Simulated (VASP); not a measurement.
# HfS2 in VASP: a series of runs

The runs below take HfS2 through single point, with PBE+D3(BJ).

Program: VASP 6.6.1. These are calculated values, not measurements. Logs are shortened: lines on timing, memory, paths and dates and some standing lists are left out, and cuts for length are marked.

## (1) The cell of the first run

The cell holds a slab with vacuum, 6 atoms: a = 3.618 Å, b = 3.618 Å, c = 23.322 Å, α = 90.00°, β = 90.00°, γ = 120.00°.

## (2) Single point, PBE+D3(BJ) (upper layer slid by (2/6, 4/6) of the cell)

INCAR reads:

```
SYSTEM = HfS2
PREC     = Accurate       ! precision mode
ENCUT    = 520            ! plane-wave cutoff, eV
EDIFF    = 1E-6           ! SCF threshold, eV
ISMEAR   = 0              ! smearing method
SIGMA    = 0.05           ! smearing width, eV
LREAL    = .FALSE.        ! projectors in reciprocal space
LASPH    = .TRUE.         ! aspherical terms in the spheres
NELM     = 100            ! most SCF steps
ALGO     = Fast           ! electronic algorithm
ISIF     = 2              ! what is computed and relaxed
LWAVE    = .FALSE.        ! write WAVECAR
LCHARG   = .FALSE.        ! write CHGCAR
LDIPOL   = .TRUE.       
IDIPOL   = 3            
DIPOL    = 0.5 0.5 0.392
GGA      = PE             ! functional
IVDW     = 12             ! dispersion correction
NBANDS   = 31             ! bands
```

KPOINTS reads:

```
regular mesh
0
G
  9 9 1
  0 0 0
```

POSCAR reads:

```
HfS2
1.0
    3.6183523043      0.0000000000      0.0000000000
   -1.8091761521      3.1335850153      0.0000000000
    0.0000000000      0.0000000000     23.3215601229
S Hf
4 2
Direct
    0.6666666667      0.3333333333      0.1929545012
    0.3333333333      0.6666666667      0.3177651933
    0.6666666667      1.3333333333      0.4652681898
    0.3333333333      1.6666666667      0.5900788820
    0.0000000000      0.0000000000      0.2553598473
    0.0000000000      1.0000000000      0.5276735359
```

Potentials or basis: VASP PAW PBE potentials, release 64 (S, Hf_pv).

The run is started by

```bash
cat potpaw_PBE.64/S/POTCAR potpaw_PBE.64/Hf_pv/POTCAR > POTCAR
mpirun -np 1 vasp_std > vasp.out
```

OUTCAR:

```text
SYSTEM = HfS2
   PREC = Accurate
   ENCUT = 520
   EDIFF = 1E-6
   ISMEAR = 0
   LREAL = .FALSE.
   LASPH = .TRUE.
   NELM = 100
   ISIF = 2
   GGA = PE
   IVDW = 12
 IVDW          = 12

 ion  position               nearest neighbor table
   1  0.667  0.333  0.193-   5 2.55   5 2.55   5 2.55
   2  0.333  0.667  0.318-   5 2.55   5 2.55   5 2.55
   3  0.667  0.333  0.465-   6 2.55   6 2.55   6 2.55
   4  0.333  0.667  0.590-   6 2.55   6 2.55   6 2.55
   5  0.000  0.000  0.255-   2 2.55   2 2.55   2 2.55   1 2.55   1 2.55   1 2.55
   6  0.000  0.000  0.528-   3 2.55   4 2.55   4 2.55   3 2.55   3 2.55   4 2.55

  LATTYP: Found a hexagonal cell.
 ALAT       =     3.6183523043
 C/A-ratio  =     6.4453536200

  Lattice vectors:

 A1 = (   3.6183523043,   0.0000000000,   0.0000000000)
 A2 = (  -1.8091761521,   3.1335850153,   0.0000000000)
 A3 = (   0.0000000000,   0.0000000000,  23.3215601229)

Analysis of symmetry for initial positions (statically):
=====================================================================
 Subroutine PRICEL returns:
 Original cell was already a primitive cell.

 Routine SETGRP: Setting up the symmetry group for a
 hexagonal supercell.

 Subroutine GETGRP returns: Found 12 space group operations
 (whereof  6 operations were pure point group operations)
 out of a pool of 24 trial point group operations.

The static configuration has the point symmetry C_3v.
 The point group associated with its full space group is D_3d.

Analysis of symmetry for dynamics (positions and initial velocities):
=====================================================================
 Subroutine PRICEL returns:
 Original cell was already a primitive cell.

 Routine SETGRP: Setting up the symmetry group for a
 hexagonal supercell.

 Subroutine GETGRP returns: Found 12 space group operations
 (whereof  6 operations were pure point group operations)
 out of a pool of 24 trial point group operations.

The dynamic configuration has the point symmetry C_3v.
 The point group associated with its full space group is D_3d.

 Subroutine INISYM returns: Found 12 space group operations
 (whereof  6 operations are pure point group operations),
 and found     1 'primitive' translations

----------------------------------------------------------------------------------------

                                     Primitive cell

  volume of cell :     264.4295

  direct lattice vectors                    reciprocal lattice vectors
[... 94 lines left out ...]
   NUPDOWN=      -1.0000    fix difference up-down
   EMIN   =  10.00;   EMAX   =-10.00  energy-range for DOS
   EFERMI =   0.00;   METHOD = LEGACY
   ISMEAR =     0;   SIGMA  =   0.05  broadening in eV -4-tet -1-fermi 0-gaus
   EFERMI_NEDOS =   21; number of points for ismear=-14 and -15
   IALGO  =     68    algorithm
   IMIX   =      4    mixing-type and parameters
     AMIX     =   0.40;   BMIX     =  1.00
     AMIX_MAG =   1.60;   BMIX_MAG =  1.00
  volume/ion in A,a.u.               =      44.07       297.41
  Fermi-wavevector in a.u.,A,eV,Ry     =   0.900442  1.701589 11.031547  0.810796
  Thomas-Fermi vector in A             =   2.023400
   LORBIT       =      0    0 simple, 1 ext, 2 COOP (PROOUT), +10 PAW based schemes
   GGA     = PE    functional components
   LHFCALC =     F    Hartree Fock is set to
   AEXX    =    0.0000 exact exchange contribution
   IVDW    =    12    specifies the selected vdW correction
   LEPSILON=     F    determine dielectric tensor
   LRPA    =     F    only Hartree local field effects (RPA)
 non-spin polarized calculation
 RMM-DIIS sequential band-by-band and
 Gauss-broadening in eV      SIGMA  =   0.05
  energy-cutoff  :      520.00
  volume of cell :      264.43
 maximum number of plane-waves:      7148
 NGX is ok and might be reduce to    28
   NGX = 13   NGY = 13   NGZ = 87

 dipolmoment           0.000000      0.000000     -0.000001 electrons x Angstroem

 number of electron      44.0000000 magnetization

 dipolmoment           0.000000      0.000000      0.000000 electrons x Angstroem

 Free energy of the ion-electron system (eV)
  ---------------------------------------------------
  ext. energy  EPLUGINS =         0.00000000
  ---------------------------------------------------
  free energy    TOTEN  =       -45.84226688 eV

  energy without entropy =      -45.84226688  energy(sigma->0) =      -45.84226688

 E-fermi :  -1.2978     XC(G=0):  -5.3474

 val. band max:       -1.5132627788   @ k =   0.0000   0.0000   0.0000
 cond. band min:      -0.3121063715   @ k =   0.4444  -0.0000   0.0000
 fundamental gap:      1.2011564073
 Fermi energy:        -1.2977942138

 k-point     1 :       0.0000    0.0000    0.0000
  band No.  band energies     occupation
      1     -32.1757      2.00000
      2     -32.1757      2.00000
      3     -32.0636      2.00000
      4     -32.0636      2.00000
      5     -32.0636      2.00000
      6     -32.0636      2.00000
[... 397 lines left out ...]
     30       4.3622      0.00000
     31       4.5701      0.00000

------------------------ aborting loop because EDIFF is reached ----------------------------------------

 vacuum level on the upper side and lower side of the slab       (xc-potential included)        -0.194        -0.193

 Edisp (eV)   -1.58901

 E8    (eV) :    -0.7048

  FORCE on cell =-STRESS in cart. coord.  units (eV):
  Direction    XX          YY          ZZ          XY          YZ          ZX
  --------------------------------------------------------------------------------------
  -------------------------------------------------------------------------------------
  Total      -0.74151    -0.74151    -1.03933    -0.00000     0.00000    -0.00000
  in kB      -4.49282    -4.49282    -6.29731    -0.00000     0.00000    -0.00000
  external pressure =       -5.09 kB  Pullay stress =        0.00 kB

 VOLUME and BASIS-vectors are now :
 -----------------------------------------------------------------------------
  energy-cutoff  :      520.00
  volume of cell :      264.43
      direct lattice vectors                 reciprocal lattice vectors
     3.618352304  0.000000000  0.000000000     0.276368887  0.159561651  0.000000000
    -1.809176152  3.133585015  0.000000000     0.000000000  0.319123303  0.000000000
     0.000000000  0.000000000 23.321560123     0.000000000  0.000000000  0.042878778

 POSITION                                       TOTAL-FORCE (eV/Angst)
 -----------------------------------------------------------------------------------
      1.80918      1.04453      4.50000         0.000000      0.000000      0.073601
     -0.00000      2.08906      7.41078         0.000000     -0.000000     -0.002084
      1.80918      1.04453     10.85078        -0.000000      0.000000      0.002084
     -0.00000      2.08906     13.76156         0.000000     -0.000000     -0.073601
      0.00000      0.00000      5.95539        -0.000000     -0.000000      0.048168
      0.00000      0.00000     12.30617         0.000000     -0.000000     -0.048168
 -----------------------------------------------------------------------------------
    total drift:                                0.000000      0.000000      0.000007

  FREE ENERGIE OF THE ION-ELECTRON SYSTEM (eV)
  ---------------------------------------------------
  free  energy   TOTEN  =       -47.4312761130 eV

  energy  without entropy=      -47.4312761130  energy(sigma->0) =      -47.43127611

 vacuum level on the upper side and lower side of the slab         4.713         4.713
```

Wall time 2.8 min (1 thread of Intel Xeon Platinum 8488C (Sapphire Rapids), shared host); peak memory 0.41 GiB.

What came out:

| Property | Result |
| --- | --- |
| Free energy | -47.4313 eV |
| Largest force | 0.074 eV/Å |
| Band gap on the k mesh | 1.20 eV, indirect (least direct gap 2.06 eV) |
| Dispersion energy per atom | -0.265 eV |

Forces in eV/Å, atoms in the order of the input:
```
S    0.000  0.000  0.074
S    0.000  0.000 -0.002
S    0.000  0.000  0.002
S    0.000  0.000 -0.074
Hf   0.000  0.000  0.048
Hf   0.000  0.000 -0.048
```

Levels at points of the mesh, in eV from the valence-band top:
```tsv
k point	band 18	band 19	band 20	band 21	band 22	band 23	band 24	band 25	band 26	band 27
(0.00, 0.00, 0.00)	-0.62	-0.03	-0.03	0.00	0.00	2.06	2.06	2.07	2.07	2.70
```

Caveat: spin-orbit coupling is left out, which moves the levels of the heavy elements.

## (3) Single point, PBE+D3(BJ) (upper layer slid by (0/6, 1/6) of the cell)

INCAR reads:

```
SYSTEM = HfS2
PREC = Accurate ; ENCUT = 520
EDIFF = 1E-6 ; ISMEAR = 0
SIGMA = 0.05 ; LREAL = .False.
LASPH = .True. ; NELM = 100
ALGO = Fast ; ISIF = 2
LWAVE = .False. ; LCHARG = .False.
LDIPOL = .True. ; IDIPOL = 3
DIPOL = 0.5 0.5 0.392 ; GGA = PE
IVDW = 12 ; NBANDS = 31
```

KPOINTS reads:

```
regular mesh
0
Gamma
  9 9 1
  0 0 0
```

POSCAR reads:

```
HfS2
1.0
    3.6183523043      0.0000000000      0.0000000000
   -1.8091761521      3.1335850153      0.0000000000
    0.0000000000      0.0000000000     23.3215601229
S Hf
4 2
Direct
    0.6666666667      0.3333333333      0.1929545012
    0.3333333333      0.6666666667      0.3177651933
    0.3333333333      0.8333333333      0.4652681898
    0.0000000000      1.1666666667      0.5900788820
    0.0000000000      0.0000000000      0.2553598473
   -0.3333333333      0.5000000000      0.5276735359
```

Potentials or basis: VASP PAW PBE potentials, release 64 (S, Hf_pv).

The run is started by

```bash
cat potpaw_PBE.64/S/POTCAR potpaw_PBE.64/Hf_pv/POTCAR > POTCAR
mpirun -np 1 vasp_std > vasp.out
```

Run time: 9.6 min. Hardware: 1 thread of Intel Xeon Platinum 8488C (Sapphire Rapids), shared host; peak memory 0.54 GiB.

The run converged. Its results:

```
Free energy                : -47.4046 eV
Largest force              : 0.084 eV/Å
Band gap on the k mesh     : 1.14 eV, indirect (least direct gap 1.98 eV)
Dispersion energy per atom : -0.264 eV
```

Forces in eV/Å, atoms in the order of the input:
```
S    0.002 -0.004  0.074
S    0.007 -0.014 -0.082
S   -0.007  0.014  0.082
S   -0.002  0.004 -0.074
Hf   0.000  0.000  0.039
Hf   0.000  0.000 -0.039
```

Levels at points of the mesh, in eV from the valence-band top:
```tsv
k point	band 19	band 20	band 21	band 22	band 23	band 24	band 25	band 26
(0.00, 0.00, 0.00)	-0.05	-0.04	-0.01	0.00	2.06	2.06	2.06	2.06
```

Caveat: spin-orbit coupling is left out, which moves the levels of the heavy elements.
